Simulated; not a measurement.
## Rigid cleavage in Al2O3

These are results of DFT r2SCAN, scalar-relativistic, plane waves, PAW, not measurements. The runs took a 500 eV cutoff, a Γ-centred 6×6×3 mesh and Gaussian smearing (0.05 eV). No spin polarisation. Energies are free energies at this smearing, counted from the undisturbed cell; pressure is positive in compression.

Reference structure (relaxed at this level; this form isn't the usual structure):

```
CELL_PARAMETERS angstrom
-4.80185 0.00000 0.00000
-2.40092 -4.15852 0.00000
-2.40092 -1.38617 8.93689
ATOMIC_POSITIONS crystal
Al 0.50000 0.50000 0.31885
Al 0.00000 0.00000 0.81885
Al 0.25000 0.25000 0.06885
Al 0.75000 0.75000 0.56885
Al 0.15337 0.15337 0.35873
Al 0.65337 0.65337 0.85873
Al 0.34663 0.34663 0.77897
Al 0.84663 0.84663 0.27897
O 0.99539 0.60833 0.93111
O 0.49539 0.10833 0.43111
O 0.89167 0.21598 0.20659
O 0.39167 0.71598 0.70659
O 0.21598 0.50461 0.20659
O 0.71598 0.00461 0.70659
O 0.28402 0.99539 0.93111
O 0.78402 0.49539 0.43111
O 0.60833 0.28402 0.93111
O 0.10833 0.78402 0.43111
O 0.50461 0.89167 0.20659
O 0.00461 0.39167 0.70659
```

The cut lies on the cell's a–b face, a (0 0 -1) plane (indices in the standard cell, whose axes needn't be the Cartesian ones shown) of area 19.97 Å², between layers 1.23 Å apart. Vector c is lengthened by d along the normal with the atoms' Cartesian places fixed: one unrelaxed cut a cell.

| d (Å) | energy (J/m²) | traction dE/dd (GPa) | gap on the mesh (eV) |
| --- | --- | --- | --- |
| 0.00 | 0.00 | 0.0 | 6.89 |
| 0.50 | ? | 44.7 | ? |
| 1.00 | 3.76 | 45.4 | 2.16 |
| 3.00 | 7.67 | 3.3 | 0.00 |

Where the gap reads zero the k-mesh, chosen for the insulator, is on the coarse side.

Give the withheld values.

energy (J/m²) at d (Å) = 0.50: 1.41; gap on the mesh (eV) at d (Å) = 0.50: 4.88.

Cost: 4 runs of about 10 core-minutes in all, on Intel Xeon Platinum 8375C (Ice Lake) (shared hosts).